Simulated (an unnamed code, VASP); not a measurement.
Given: the input of a run of VASP 6.6.1 on C.

The input INCAR:

```
SYSTEM = C
AGGAC = 1.0
AGGAX = 1.0
ALDAC = 0.0
ALDAX = 1.0
ALGO = Fast
EDIFF = 1E-7
EDIFFG = -0.02
ENCUT = 600
GGA = B5
IBRION = 2
ISIF = 3
ISMEAR = -1
IVDW = 13
LASPH = .True.
LCHARG = .False.
LREAL = .False.
LWAVE = .False.
NELM = 60
NSW = 60
PREC = Accurate
SIGMA = 0.05
VDW_A1 = 0.44488865
VDW_A2 = 4.0933009
VDW_S6 = 1.0
VDW_S8 = 2.34076671
```

File KPOINTS:

```
k-points
0
Gamma
  12 12 3
  0 0 0
```

POSCAR

```
C
1.0
    2.5221000000      0.0000000000      0.0000000000
   -1.2610500000      2.1842026709      0.0000000000
    0.0000000000      0.0000000000     12.3557000000
C
12
Direct
    0.6666666667      0.3333333333      0.3541700000
    0.3333333333      0.6666666667      0.8541700000
    0.6666666667      0.3333333333      0.1458300000
    0.3333333333      0.6666666667      0.6458300000
    0.6666666667      0.3333333333      0.4791700000
    0.3333333333      0.6666666667      0.9791700000
    0.6666666667      0.3333333333      0.0208300000
    0.3333333333      0.6666666667      0.5208300000
    0.0000000000      0.0000000000      0.8125000000
    0.0000000000      0.0000000000      0.3125000000
    0.0000000000      0.0000000000      0.6875000000
    0.0000000000      0.0000000000      0.1875000000
```

Potentials or basis: VASP PAW PBE potentials, release 64 (C).

Run with:

```sh
$ cat potpaw_PBE.64/C/POTCAR > POTCAR
$ mpirun -np 1 vasp_std > vasp.out
```

Question: Set up the same calculation for the unnamed code. Potentials there: unnamed-code PAW.

Answer: As run (the cutoff follows the program's own potentials):

Contents of input.yaml:

```yaml
crystal:
  lattice:
    - [2.5221, 0.0, 0.0]
    - [-1.26105, 2.1842026709, 0.0]
    - [0.0, 0.0, 12.3557]
  atoms:
    - { symbol: C, position: [0.6666666667, 0.3333333333, 0.35417] }
    - { symbol: C, position: [0.3333333333, 0.6666666667, 0.85417] }
    - { symbol: C, position: [0.6666666667, 0.3333333333, 0.14583] }
    - { symbol: C, position: [0.3333333333, 0.6666666667, 0.64583] }
    - { symbol: C, position: [0.6666666667, 0.3333333333, 0.47917] }
    - { symbol: C, position: [0.3333333333, 0.6666666667, 0.97917] }
    - { symbol: C, position: [0.6666666667, 0.3333333333, 0.02083] }
    - { symbol: C, position: [0.3333333333, 0.6666666667, 0.52083] }
    - { symbol: C, position: [0.0, 0.0, 0.8125] }
    - { symbol: C, position: [0.0, 0.0, 0.3125] }
    - { symbol: C, position: [0.0, 0.0, 0.6875] }
    - { symbol: C, position: [0.0, 0.0, 0.1875] }
hamiltonian:
  xc: blyp
  pseudopotentials: { kind: paw }
  dispersion: d4
kpoints:
  mp_grid: { grid: [12, 12, 3] }
scf:
  occupations: { method: fermi_dirac, width: 0.05 }
output:
  forces: true
  stress: true
relax:
  f_tol: 0.01
  max_steps: 40
  cell: { stress_tol: 0.05 }
```

Potentials or basis: unnamed-code PAW.

Command:

```console
$ dft run input.yaml --threads 4 --pin off --max-ram 11264MiB --backend cpu --events-out ev --progress --plain --runs-dir out
```

Both were run:

|  | VASP | unnamed code | unnamed code less VASP |
| --- | --- | --- | --- |
| relaxed volume (Å³/atom) | 5.68 | 5.68 | -0.002 |
| relaxed cell length with the largest relative difference (Å) | 12.421 | 12.416 | -0.0042 |
| energy change over the relaxation (meV/atom) | -2 | -2 | 0.0 |

Caveats: the PAW data sets were made with another functional, which shifts forces and pressure a little (VASP); the plane-wave basis is chosen anew once the cell has moved, so the energies of steps on either side of that aren't comparable (unnamed code); the pressure holds a Pulay correction of +1.2 GPa for the finite cutoff (unnamed code); the PAW data sets come from PBE, with cores solved anew for the run's functional, which leaves a small shift of forces and pressure (unnamed code). A k mesh can miss the band edges.

How long it took:

|  | VASP | unnamed code |
| --- | --- | --- |
| wall time | not given | 24 s |
| run on | 1 core | 4 threads |
| processor | Intel Xeon Platinum 8259CL (Skylake/Cascade Lake) | Intel Xeon at 2.7 GHz |
| launch command | `mpirun -np 1 vasp_std > vasp.out` | `dft run input.yaml --threads 4 --pin off --max-ram 11264MiB --backend cpu --events-out ev --progress --plain --runs-dir out` |

Each run was timed once on a host shared with other jobs, which can slow it. The unnamed code's time covers its whole relaxation, of 7 steps. The unnamed code was a development build. These times show the scale of the cost.
